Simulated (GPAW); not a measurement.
# SnSe2 (P-3m1) in GPAW: settings compared

Aim: see how the results for SnSe2 move with the level of theory and the settings. Levels: LDA, PBE, optB88-vdW, RPBE, AM05. Tasks: band structure.

Program: GPAW 26.7.0. These are calculated values, not measurements. Logs are shortened: lines on timing, memory, paths and dates and some standing lists are left out, and cuts for length are marked. The log counts tension as positive stress, the text compression.

### 1 The crystal as given

It takes space group P-3m1 (No. 164, trigonal). Conventional cell: a = 3.811 Å, b = 3.811 Å, c = 6.136 Å, α = 90.00°, β = 90.00°, γ = 120.00°. Sn (site symmetry -3m) has 6 Se at 2.68 Å as nearest neighbours. Se (site symmetry 3m) is surrounded by 3 Sn at 2.68 Å.

### 2 Band structure, LDA

Contents of run.py:

```python
from ase import Atoms
from ase.dft.bandgap import bandgap
from ase.io import write
from ase.units import GPa
from gpaw import GPAW, PW, setup_paths

setup_paths.insert(0, '.')

atoms = Atoms(['Sn', 'Se', 'Se'],
              cell=[[3.811, 0.0, 0.0],
                    [-1.9055, 3.3004228138, 0.0],
                    [0.0, 0.0, 6.136]],
              scaled_positions=[[0.0, 0.0, 0.0],
                                [0.6666666667, 0.3333333333, 0.751],
                                [0.3333333333, 0.6666666667, 0.249]],
              pbc=True)

calc = GPAW(mode=PW(600),
            xc='LDA',
            kpts={'size': (6, 6, 3), 'gamma': True},
            occupations={'name': 'fermi-dirac', 'width': 0.05},
            nbands=24,
            convergence={'density': 1e-05, 'energy': 1e-05},
            maxiter=150,
            txt='gpaw.txt')
atoms.calc = calc
energy = atoms.get_potential_energy()
forces = atoms.get_forces()
stress = atoms.get_stress()
calc.write('gs.gpw')
write('result.traj', atoms)
print(f'Energy: {energy:.6f} eV')
print('Forces (eV/A):')
print(forces.round(4))
print('Stress (GPa):', (stress / GPa).round(3))
print('Fermi level:', round(calc.get_fermi_level(), 4), 'eV')
print(f'Gap: {bandgap(calc)[0]:.4f} eV, direct: {bandgap(calc, direct=True)[0]:.4f} eV')

path = atoms.cell.bandpath('GMKGALHA,LM,KH', npoints=80, eps=1e-4)
bs_calc = calc.fixed_density(kpts=path, symmetry='off', nbands=39,
                             convergence={'bands': 'CBM+6.0', 'eigenstates': 1e-6}, txt='bands.txt')
bs = bs_calc.band_structure()
bs.write('bs.json')
print(f'Gap on the path: {bandgap(bs_calc)[0]:.4f} eV')
```

Potentials or basis: PAW data sets generated in the run's folder for this functional, pw.

The run is started by

```bash
$ gpaw-setup -f LDA Se Sn
$ OMP_NUM_THREADS=1 python run.py
```

gpaw.txt:

```text
__  _  _
 | _ |_)|_||  |
 |__||  | ||/\| - 26.7.0

Input parameters:
  mode=PW(ecut=600.0),
  convergence={'density': 1e-05, 'energy': 1e-05},
  kpts=MonkhorstPack(size=(6, 6, 3), gamma=True),
  maxiter=150,
  nbands=24,
  occupations=Occupations(name='fermi-dirac', width=0.05),
  xc=XC(name='LDA')

Diagonalizing LCAO Hamiltonian
Converting LCAO to pw mode

             Se

         Se

       Sn

Atoms  # Å, Bohr magnetons
|   | symbol |         x |        y |        z |    initial magnetic moments |
|---|--------|-----------|----------|----------|-----------------------------|
| 0 |     Sn |  0.000000 | 0.000000 | 0.000000 | ( 0.0000,  0.0000,  0.0000) |
| 1 |     Se |  1.905500 | 1.100141 | 4.608136 | ( 0.0000,  0.0000,  0.0000) |
| 2 |     Se | -0.000000 | 2.200282 | 1.527864 | ( 0.0000,  0.0000,  0.0000) |

Unit cell  # Å
| periodic |         x |        y |        z |  lengths |     angles |
|----------|-----------|----------|----------|----------|------------|
|      yes |  3.811000 | 0.000000 | 0.000000 | 3.811000 |  90.000000 |
|      yes | -1.905500 | 3.300423 | 0.000000 | 3.811000 |  90.000000 |
|      yes |  0.000000 | 0.000000 | 6.136000 | 6.136000 | 120.000000 |

Number of symmetries: 12
Symmetry operations  # r_c * U_cc + t_c -> r_c
|    | kind |            matrix            |
|----|------|------------------------------|
|  0 |  σ   |  1, 1, 0,  0,-1, 0,  0, 0, 1 |
|  1 |  S6  |  1, 1, 0, -1, 0, 0,  0, 0,-1 |
|  2 |  E   |  1, 0, 0,  0, 1, 0,  0, 0, 1 |
|  3 |  C2  |  1, 0, 0, -1,-1, 0,  0, 0,-1 |
|  4 |  C2  |  0, 1, 0,  1, 0, 0,  0, 0,-1 |
|  5 |  C3  |  0, 1, 0, -1,-1, 0,  0, 0, 1 |
|  6 |  S6  |  0,-1, 0,  1, 1, 0,  0, 0,-1 |
|  7 |  σ   |  0,-1, 0, -1, 0, 0,  0, 0, 1 |
|  8 |  σ   | -1, 0, 0,  1, 1, 0,  0, 0, 1 |
|  9 |  i   | -1, 0, 0,  0,-1, 0,  0, 0,-1 |
| 10 |  C3  | -1,-1, 0,  1, 0, 0,  0, 0, 1 |
| 11 |  C2  | -1,-1, 0,  0, 1, 0,  0, 0,-1 |

BZ-sampling:
  Number of BZ points: 108
  Number of IBZ points: 17

  Monkhorst-Pack size: [6, 6, 3]
  Monkhorst-Pack shift: [0.08333333333333333, 0.08333333333333333, 0.0]

K-points  # in reciprocal-cell coordinates
|     |                                coordinates |     weight |
|-----|--------------------------------------------|------------|
|   0 | (  0.00000000,   0.00000000,   0.00000000) | 0.00925926 |
|   1 | (  0.00000000,   0.00000000,   0.33333333) | 0.01851852 |
|   2 | (  0.16666667,   0.00000000,  -0.33333333) | 0.05555556 |
|   3 | (  0.16666667,   0.00000000,   0.00000000) | 0.05555556 |
|   4 | (  0.16666667,   0.00000000,   0.33333333) | 0.05555556 |
|   5 | (  0.33333333,  -0.16666667,   0.00000000) | 0.05555556 |
|   6 | (  0.33333333,  -0.16666667,   0.33333333) | 0.11111111 |
|   7 | (  0.33333333,   0.00000000,  -0.33333333) | 0.05555556 |
|   8 | (  0.33333333,   0.00000000,   0.00000000) | 0.05555556 |
|   9 | (  0.33333333,   0.00000000,   0.33333333) | 0.05555556 |
| ... |                                            |            |
|  16 | (  0.50000000,   0.50000000,   0.33333333) | 0.05555556 |

Plane wave coefficients: 2593
Cutoff: 600.0 eV

Spin-components: 1 (collinear spins)
Bands:           24
Projectors:      16
Spin-degeneracy: 2
Datatype:        complex128

Parallelization:
  kpt:    1
  domain: 1
  band:   1

Density:
  Valence electrons: 26.0
  Components: 1
  Grid points: [24 24 35]
  Charge: 0.0  # |e|

Potential:
  Grid points: [24 24 35]

species:
  Sn:
    name:    Tin
    Z:       50.0
    valence: 14
    core:    36
    charge:  0.0  # [|e|]
    compensation charges:
      type: gauss
      rc: 0.38  # [Å]
      lmax: 2
    cutoffs:
      filter: 2.23  # [Å]
      core: 2.35  # [Å]
    projectors
    | kind |    occ | energy [eV] | rcut [Å] |
    |------|--------|-------------|----------|
    |   5s |  2.000 |     -10.799 |    1.201 |
    |   5p |  2.000 |      -3.869 |    1.270 |
    |   4d | 10.000 |     -25.910 |    1.185 |
    |    s |        |      16.413 |    1.201 |
    |    p |        |      23.342 |    1.270 |
    |    d |        |       1.302 |    1.185 |

    Using partial waves for Sn as LCAO basis

  Se:
    name:    Selenium
    Z:       34.0
    valence: 6
    core:    28
    charge:  0.0  # [|e|]
    compensation charges:
      type: gauss
      rc: 0.27  # [Å]
      lmax: 2
    cutoffs:
      filter: 1.77  # [Å]
      core: 2.67  # [Å]
    projectors
    | kind |    occ | energy [eV] | rcut [Å] |
    |------|--------|-------------|----------|
    |   4s |  2.000 |     -17.472 |    0.847 |
    |   4p |  4.000 |      -6.656 |    1.005 |
    |    s |        |       9.739 |    0.847 |
    |    p |        |      20.555 |    1.005 |
    |    d |        |       0.000 |    0.847 |

    Using partial waves for Se as LCAO basis

Reference energy: -299899.934080  # eV

eigensolver:
  PPCG
  Converge bands: occupied
  niter=2

density mixing:
  MSR1-Mixer
  Pratt-step length: 0.05
  Maximum mixing coefficient: 0.75
  Old densities: 10
  SVD Regularization: 0.005
  Good broyden scale: 1.0
  Trust region scale: 1.0
  Backstep threshold: 4.0
  History deletion threshold: 6.0
  Fourier metric: weight=20.0, sigma=0.015

occupation numbers:
  Fermi-Dirac:
    width: 0.0500  # eV

poisson solver:
  ecut: 4800.0  # eV

xc functional:
  name: None

convergence criteria:
- Maximum integral of absolute [dens]ity change: 1e-05 electrons / valence electron
- Maximum [total energy] change in last 3 cyles: 1e-05 eV / valence electron
- Maximum integral of absolute [eigenst]ate change: 4e-08 eV^2 / valence electron
maximum number of iterations: 150

SCF iterations
|iter     | |      energy | eigst |  dens |
|---------|-|-------------|-------|-------|
|iter:   1| |  -14.251699 | +0.04 |       |
|iter:   2| |  -14.199105 | -2.21 | -1.24 |
|iter:   3| |  -13.997921 | -2.08 | -1.28 |
|iter:   4| |  -13.987810 | -2.87 | -1.80 |
|iter:   5| |  -13.987335 | -4.26 | -2.40 |
|iter:   6| |  -13.987164 | -4.73 | -2.68 |
|iter:   7| |  -13.987172c| -5.97 | -3.45 |
|iter:   8| |  -13.987173c| -6.97 | -4.06 |
|iter:   9| |  -13.987173c| -7.52c| -4.93 |
|iter:  10| |  -13.987173c| -8.11c| -5.58c|

Converged in 10 steps
Energy contributions relative to reference atoms: (reference = -299899.934080)

Energy contributions:
  Kinetic:          25.447701
  Coulomb:         -23.063964
  Zero:             -0.074326
  External:          0.000000
  Xc:              -16.296508
  Entropy:          -0.000153
  Spinorbit:         0.000000
  ----------------------------
  Free energy:     -13.987250
  Extrapolated:    -13.987173

dipole moment: (-6.403686, -11.091510, -20.620844)  # |e|*Ang

Fermi level: 5.166
Eigenvalues  # (at kpt = [0.000, 0.000, 0.000])
| band index |      eig [eV] | occ [0-2] |
|------------|---------------|-----------|
|          0 |       -16.306 |     2.000 |
|        ... |               |           |
|          5 |        -9.201 |     2.000 |
|          6 |        -7.420 |     2.000 |
|          7 |        -1.299 |     2.000 |
|          8 |         4.137 |     2.000 |
|          9 |         4.137 |     2.000 |
|         10 |         4.471 |     2.000 |
[... 8 lines left out ...]
|         19 |        13.818 |     0.000 |
|         20 |        14.263 |     0.000 |
|        ... |               |           |
|         23 |        15.623 |     0.000 |

Gap: 0.634 eV
Transition (v -> c):
  (s=0, k=0, n=12, [0.00, 0.00, 0.00]) -> (s=0, k=16, n=13, [0.50, 0.50, 0.33])
Direct/indirect transitions are different
Direct gap: 0.877 eV
Transition at: (s=0, k=0, n=12, [0.00, 0.00, 0.00])

Forces  # eV/Ang
|        x |        y |        z |
|----------|----------|----------|
| -0.00000 |  0.00000 |  0.00000 |  # Sn   0
|  0.00000 | -0.00000 | -0.41479 |  # Se   1
|  0.00000 |  0.00000 |  0.41479 |  # Se   2

Stress tensor  # eV/Ang^3
|         x |         y |         z |
|-----------|-----------|-----------|
| -0.000438 |  0.000000 |  0.000000 |
|  0.000000 | -0.000438 | -0.000000 |
|  0.000000 | -0.000000 | -0.010829 |

# Writing to gs.gpw (mode='')
```

Wall time 1.8 min (1 thread of Arm Neoverse V1, shared host); peak memory 0.38 GiB.

What came out:

```
Free energy             : -13.9872 eV
Pressure                : 0.6 GPa
Largest force           : 0.415 eV/Å
Band gap on the k mesh  : 0.63 eV, indirect (least direct gap 0.88 eV)
Band gap along the path : 0.59 eV, indirect (least direct gap 0.88 eV)
```

Forces in eV/Å, atoms in the order of the input:
```
Sn   0.000  0.000  0.000
Se   0.000  0.000 -0.415
Se   0.000  0.000  0.415
```

Levels at the corners of the path, in eV from the valence-band top:
```csv
point,band 11,band 12,band 13,band 14,band 15,band 16
Γ,-0.43,-0.43,-0.05,0.83,2.74,4.49
M,-2.75,-1.28,-0.34,1.01,3.59,5.30
K,-3.43,-1.60,-1.60,1.25,6.50,6.50
Γ,-0.43,-0.43,-0.05,0.83,2.74,4.49
A,-0.85,-0.27,-0.27,2.27,2.70,4.21
L,-2.05,-0.90,-0.74,0.71,4.06,4.67
H,-3.81,-0.41,-0.41,2.41,4.55,4.55
A,-0.85,-0.27,-0.27,2.27,2.70,4.21
L,-2.05,-0.90,-0.74,0.71,4.06,4.67
M,-2.75,-1.28,-0.34,1.01,3.59,5.30
K,-3.43,-1.60,-1.60,1.25,6.50,6.50
H,-3.81,-0.41,-0.41,2.41,4.55,4.55
```

Caveat: spin-orbit coupling is left out, which moves the levels of the heavy elements.

### 3 Band structure, PBE

Contents of run.py:

```python
from ase.dft.bandgap import bandgap
from ase.io import read, write
from ase.units import GPa
from gpaw import GPAW, PW, setup_paths

setup_paths.insert(0, '.')

atoms = read('SnSe2.cif')

calc = GPAW(mode=PW(600),
            xc='PBE',
            kpts={'size': (6, 6, 3), 'gamma': True},
            occupations={'name': 'fermi-dirac', 'width': 0.05},
            setups={'Se': 'jth', 'Sn': 'jth'},
            nbands=-11,
            convergence={'density': 1e-05, 'energy': 1e-05},
            maxiter=150,
            txt='gpaw.txt')
atoms.calc = calc
energy = atoms.get_potential_energy()
forces = atoms.get_forces()
stress = atoms.get_stress()
calc.write('gs.gpw')
write('result.traj', atoms)
print(f'Energy: {energy:.6f} eV')
print('Forces (eV/A):')
print(forces.round(4))
print('Stress (GPa):', (stress / GPa).round(3))
print('Fermi level:', round(calc.get_fermi_level(), 4), 'eV')
print(f'Gap: {bandgap(calc)[0]:.4f} eV, direct: {bandgap(calc, direct=True)[0]:.4f} eV')

path = atoms.cell.bandpath('GMKGALHA,LM,KH', npoints=80, eps=1e-4)
bs_calc = calc.fixed_density(kpts=path, symmetry='off', nbands=-24,
                             convergence={'bands': 'CBM+6.0', 'eigenstates': 1e-6}, txt='bands.txt')
bs = bs_calc.band_structure()
bs.write('bs.json')
print(f'Gap on the path: {bandgap(bs_calc)[0]:.4f} eV')
```

Contents of SnSe2.cif:

```cif
data_SnSe2
_cell_length_a 3.81100000
_cell_length_b 3.81100000
_cell_length_c 6.13600000
_cell_angle_alpha 90.00000000
_cell_angle_beta 90.00000000
_cell_angle_gamma 120.00000000
_space_group_name_H-M_alt 'P1'
_space_group_name_Hall 'P 1'
_space_group_IT_number 1
loop_
_space_group_symop_operation_xyz
'x,y,z'
loop_
_atom_site_label
_atom_site_type_symbol
_atom_site_symmetry_multiplicity
_atom_site_Wyckoff_symbol
_atom_site_fract_x
_atom_site_fract_y
_atom_site_fract_z
_atom_site_occupancy
Sn1 Sn 1 a 0.0000000000 0.0000000000 0.0000000000 1
Se1 Se 1 a 0.6666666667 0.3333333333 0.7510000000 1
Se2 Se 1 a 0.3333333333 0.6666666667 0.2490000000 1
```

Potentials or basis: JTH PAW 2.0, PBE, pw.

The run is started by

```bash
$ OMP_NUM_THREADS=1 python run.py
```

Run time: 1.7 min. Hardware: 1 thread of Arm Neoverse V1, shared host; peak memory 0.37 GiB.

It converged, with:

```
Free energy             : -11.7189 eV
Pressure                : 6.6 GPa
Largest force           : 0.740 eV/Å
Band gap on the k mesh  : 0.78 eV, indirect (least direct gap 1.11 eV)
Band gap along the path : 0.73 eV, indirect (least direct gap 1.11 eV)
```

Forces in eV/Å, atoms in the order of the input:
```
Sn   0.000  0.000  0.000
Se   0.000  0.000 -0.740
Se   0.000  0.000  0.740
```

Stress tensor (GPa, compression positive):
```
6.19 0.00 0.00
0.00 6.19 0.00
0.00 0.00 7.56
```

Levels at the corners of the path, in eV from the valence-band top:
```tsv
point	band 9	band 10	band 11	band 12	band 13	band 14	band 15	band 16	band 17	band 18
Γ	-0.74	-0.74	-0.42	-0.42	-0.05	1.06	2.92	4.62	4.62	8.14
M	-4.52	-2.94	-2.72	-1.23	-0.34	1.13	3.77	5.43	5.46	7.24
K	-3.74	-3.74	-3.39	-1.56	-1.56	1.39	6.63	6.63	7.19	7.39
Γ	-0.74	-0.74	-0.42	-0.42	-0.05	1.06	2.92	4.62	4.62	8.14
A	-2.08	-0.83	-0.83	-0.27	-0.27	2.42	2.89	4.34	4.34	8.17
L	-4.96	-2.55	-2.03	-0.87	-0.73	0.84	4.23	4.81	5.83	6.33
H	-4.24	-4.24	-3.76	-0.40	-0.40	2.51	4.72	4.72	6.22	8.22
A	-2.08	-0.83	-0.83	-0.27	-0.27	2.42	2.89	4.34	4.34	8.17
L	-4.96	-2.55	-2.03	-0.87	-0.73	0.84	4.23	4.81	5.83	6.33
M	-4.52	-2.94	-2.72	-1.23	-0.34	1.13	3.77	5.43	5.46	7.24
K	-3.74	-3.74	-3.39	-1.56	-1.56	1.39	6.63	6.63	7.19	7.39
H	-4.24	-4.24	-3.76	-0.40	-0.40	2.51	4.72	4.72	6.22	8.22
```

Caveat: the program truncates these outside data sets; spin-orbit coupling is left out, which moves the levels of the heavy elements; this functional lacks dispersion, which binds the layers, so the pressure and a relaxed spacing across them are unreliable.

### 4 Band structure, optB88-vdW, spin-orbit coupling, no magnetisation

Contents of run.py:

```python
import numpy as np
from ase.dft.bandgap import bandgap
from ase.io import write
from ase.spacegroup import crystal
from gpaw import GPAW, PW
from gpaw.spinorbit import soc_eigenstates

# Sn 1a
# Se 2d
atoms = crystal(['Sn', 'Se'],
                basis=[[0.0, 0.0, 0.0],
                       [0.6666666667, 0.3333333333, 0.751]],
                spacegroup=164, setting=1,  # P-3m1
                cellpar=[3.811, 3.811, 6.136, 90.0, 90.0, 120.0],
                primitive_cell=True)

calc = GPAW(mode=PW(600),
            xc={'name': 'optB88-vdW', 'backend': 'libvdwxc'},
            kpts={'size': (6, 6, 3), 'gamma': True},
            occupations={'name': 'fermi-dirac', 'width': 0.05},
            nbands=24,
            convergence={'density': 1e-05, 'energy': 1e-05},
            maxiter=150,
            legacy_gpaw=True,
            txt='gpaw.txt')
atoms.calc = calc
energy = atoms.get_potential_energy()
forces = atoms.get_forces()
calc.write('gs.gpw')
write('result.traj', atoms)
print(f'Energy: {energy:.6f} eV')
print('Forces (eV/A):')
print(forces.round(4))
print('Fermi level:', round(calc.get_fermi_level(), 4), 'eV')
print(f'Gap: {bandgap(calc)[0]:.4f} eV, direct: {bandgap(calc, direct=True)[0]:.4f} eV')

path = atoms.cell.bandpath('GMKGALHA,LM,KH', npoints=80, eps=1e-4)
bs_calc = calc.fixed_density(kpts=path, symmetry='off', nbands=39,
                             convergence={'bands': 'CBM+6.0', 'eigenstates': 1e-6}, txt='bands.txt')
bs = bs_calc.band_structure()
bs.write('bs.json')
print(f'Gap on the path: {bandgap(bs_calc)[0]:.4f} eV')

soc = soc_eigenstates(bs_calc, theta=0, phi=0)
np.savetxt('soc_bands.dat', soc.eigenvalues(), fmt='%.4f')
mesh = soc_eigenstates('gs.gpw', theta=0, phi=0)
np.savetxt('soc_mesh.dat', mesh.eigenvalues(), fmt='%.4f')
print('Fermi level with spin-orbit coupling:', round(mesh.fermi_level, 4), 'eV')
```

Potentials or basis: GPAW PAW data sets (gpaw-data 1.2.1), pw.

The run is started by

```bash
$ OMP_NUM_THREADS=1 python run.py
```

It took 1.7 min on 1 thread of Arm Neoverse V1, shared host; peak memory 0.46 GiB.

Results (log left out):

| Property | Result |
| --- | --- |
| Free energy | -93.0010 eV |
| Largest force | 0.998 eV/Å |
| Band gap on the k mesh | 0.68 eV, indirect (least direct gap 0.96 eV) |
| Band gap along the path | 0.67 eV, indirect (least direct gap 0.96 eV) |

Forces on the atoms (eV/Å):
```
Sn   0.000  0.000  0.000
Se   0.000  0.000 -0.998
Se   0.000  0.000  0.998
```

Levels at the corners of the path, in eV from the valence-band top:
| point | band 24 | band 25 | band 26 | band 27 | band 28 | band 29 |
| --- | --- | --- | --- | --- | --- | --- |
| Γ | -0.33 | -0.02 | -0.02 | 0.94 | 0.94 | 2.86 |
| M | -1.31 | -0.38 | -0.38 | 1.07 | 1.07 | 3.71 |
| K | -1.63 | -1.58 | -1.58 | 1.30 | 1.30 | 6.43 |
| Γ | -0.33 | -0.02 | -0.02 | 0.94 | 0.94 | 2.86 |
| A | -0.47 | -0.18 | -0.18 | 2.32 | 2.32 | 2.83 |
| L | -1.01 | -0.71 | -0.71 | 0.77 | 0.77 | 4.17 |
| H | -0.50 | -0.40 | -0.40 | 2.42 | 2.42 | 4.55 |
| A | -0.47 | -0.18 | -0.18 | 2.32 | 2.32 | 2.83 |
| L | -1.01 | -0.71 | -0.71 | 0.77 | 0.77 | 4.17 |
| M | -1.31 | -0.38 | -0.38 | 1.07 | 1.07 | 3.71 |
| K | -1.63 | -1.58 | -1.58 | 1.30 | 1.30 | 6.43 |
| H | -0.50 | -0.40 | -0.40 | 2.42 | 2.42 | 4.55 |

Caveat: spin-orbit coupling was added after a scalar SCF, so levels and gaps hold it while energy, forces, pressure and moments don't; this program's spin-orbit splittings come out too wide for heavy elements; the PAW data sets were made with another functional, which shifts forces and pressure a little.

(Part 1 of 2 ends here.)
